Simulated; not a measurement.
GaNi₃ (Pm-3m): energy against the cell's spin moment

The source of the geometry is a structure from the Materials Project; atoms and cell stay fixed.

Settings: PBE, 8×8×8 k mesh, Fermi–Dirac smearing of 0.08 eV. PAW means the program on its default frozen-core files; LAPW is all-electron LAPW. Site moments are integrated in spheres about the atoms, whose radii differ between the methods.

The reference run was typed so:

```yaml
crystal:
  lattice:
    - [3.5365384233, 0.0, 0.0]
    - [0.0, 3.5365384233, 0.0]
    - [0.0, 0.0, 3.5365384233]
  atoms:
    - { symbol: Ga, position: [0.0, 0.0, 0.0] }
    - { symbol: Ni, position: [0.5, 0.0, 0.5], spin: 1.5 }
    - { symbol: Ni, position: [0.0, 0.5, 0.5], spin: 1.5 }
    - { symbol: Ni, position: [0.5, 0.5, 0.0], spin: 1.5 }
magnetization:
  spin_polarized: true
kpoints:
  mp_grid: { grid: [8, 8, 8] }
scf:
  occupations: { method: fermi_dirac, width: 0.08 }
  lower_state_search: "off"
hamiltonian:
  xc: pbe
  pseudopotentials: { kind: paw }
output:
  forces: true
  stress: true
  eigenvalues: true
  populations: true
  dos: { projected: true, de: 0.1, e_range: [-8, 5] }
  write_density: true
  write_potential: true
  elf: true
  volumetric_format: npy
```

Command: `dft run input.yaml --threads 2 --pin off --max-ram 6144MiB --backend cpu --events-out ev --progress --plain --runs-dir out`

The input for «total moment held at 0.52 μB» by PAW differs from it in these lines, output keys apart:

```diff
-    - { symbol: Ni, position: [0.5, 0.0, 0.5], spin: 1.5 }
-    - { symbol: Ni, position: [0.0, 0.5, 0.5], spin: 1.5 }
-    - { symbol: Ni, position: [0.5, 0.5, 0.0], spin: 1.5 }
+    - { symbol: Ni, position: [0.5, 0.0, 0.5], spin: 0.173 }
+    - { symbol: Ni, position: [0.0, 0.5, 0.5], spin: 0.173 }
+    - { symbol: Ni, position: [0.5, 0.5, 0.0], spin: 0.174 }
+  initial_magnetization: 0.52
+  spin_locking: { lock_magnetization: hard }
```

The input for «total moment held at 0.43 μB» by LAPW differs from it in these lines, output keys apart:

```diff
-    - { symbol: Ni, position: [0.5, 0.0, 0.5], spin: 1.5 }
-    - { symbol: Ni, position: [0.0, 0.5, 0.5], spin: 1.5 }
-    - { symbol: Ni, position: [0.5, 0.5, 0.0], spin: 1.5 }
+    - { symbol: Ni, position: [0.5, 0.0, 0.5], spin: 0.143 }
+    - { symbol: Ni, position: [0.0, 0.5, 0.5], spin: 0.143 }
+    - { symbol: Ni, position: [0.5, 0.5, 0.0], spin: 0.144 }
+  initial_magnetization: 0.43
+  spin_locking: { lock_magnetization: hard }
-  pseudopotentials: { kind: paw }
+  pseudopotentials: { kind: all_electron, lapw: { basis_error: 0.001 } }
```

Each run fixes M = N↑ − N↓ with two Fermi levels; the holding field B = (E_F↑ − E_F↓)/2μB is the slope of the free energy against M over μB. Energies count from each method's free run. The held moment starts on the atoms that carry the free run's moments.

The free PAW run: Site moments (μB): Ga1 -0.01, Ni2 0.22, Ni3 0.22, Ni4 0.22. Cell moment 0.62 μB.

```json
{"M (μB/cell)": "0.00", "ΔF PAW (meV/cell)": "+3.8", "ΔF LAPW (meV/cell)": "+4.4", "B, PAW (T)": "–", "largest site moment, PAW (μB)": "0.00", "pressure, PAW (GPa)": "8.0"}
{"M (μB/cell)": "0.15", "ΔF PAW (meV/cell)": "+3.4", "ΔF LAPW (meV/cell)": "–", "B, PAW (T)": "-91", "largest site moment, PAW (μB)": "0.06", "pressure, PAW (GPa)": "8.0"}
{"M (μB/cell)": "0.31", "ΔF PAW (meV/cell)": "+2.2", "ΔF LAPW (meV/cell)": "+2.6", "B, PAW (T)": "-155", "largest site moment, PAW (μB)": "0.11", "pressure, PAW (GPa)": "8.0"}
{"M (μB/cell)": "0.43", "ΔF PAW (meV/cell)": "+1.1", "ΔF LAPW (meV/cell)": "+1.4", "B, PAW (T)": "-156", "largest site moment, PAW (μB)": "0.16", "pressure, PAW (GPa)": "8.0"}
{"M (μB/cell)": "0.52", "ΔF PAW (meV/cell)": "+0.3", "ΔF LAPW (meV/cell)": "–", "B, PAW (T)": "-112", "largest site moment, PAW (μB)": "0.19", "pressure, PAW (GPa)": "8.1"}
{"M (μB/cell)": "0.68", "ΔF PAW (meV/cell)": "+0.2", "ΔF LAPW (meV/cell)": "–", "B, PAW (T)": "+131", "largest site moment, PAW (μB)": "0.25", "pressure, PAW (GPa)": "8.1"}
{"M (μB/cell)": "0.74", "ΔF PAW (meV/cell)": "+1.0", "ΔF LAPW (meV/cell)": "–", "B, PAW (T)": "+314", "largest site moment, PAW (μB)": "0.27", "pressure, PAW (GPa)": "8.2"}
{"M (μB/cell)": "0.83", "ΔF PAW (meV/cell)": "+3.6", "ΔF LAPW (meV/cell)": "–", "B, PAW (T)": "+744", "largest site moment, PAW (μB)": "0.30", "pressure, PAW (GPa)": "8.2"}
```

Against an unpolarised PAW run, spin polarisation gains 0.9 meV per atom; the pressure goes from 8.0 to 8.1 GPa.

Separate runs put a uniform field on the spins (g = 2):

| field (T) | M PAW (μB/cell) | M LAPW (μB/cell) |
| --- | --- | --- |
| 500 | 0.784 | 0.790 |
| 1000 | 0.869 | 0.872 |

The rows needn't lie on one branch: at M = 0 the run is unmagnetised, so slopes across such rows needn't follow B.

The runs typed with the search for lower states off end where their start leads. These are results for the start and cell typed. The real compound can order otherwise, in a larger cell, or not at all, since semilocal functionals without spin fluctuations often overstate magnetism; near a collapse of the moment, mesh and smearing move it by tens of per cent.

Cost: 18 timed runs behind this (inputs of 4 atoms) needed 2.7 s to 1.8 min of wall time each (median 15 s), on 2 threads of Arm Neoverse V1. The hosts were shared, and the program was a development build.
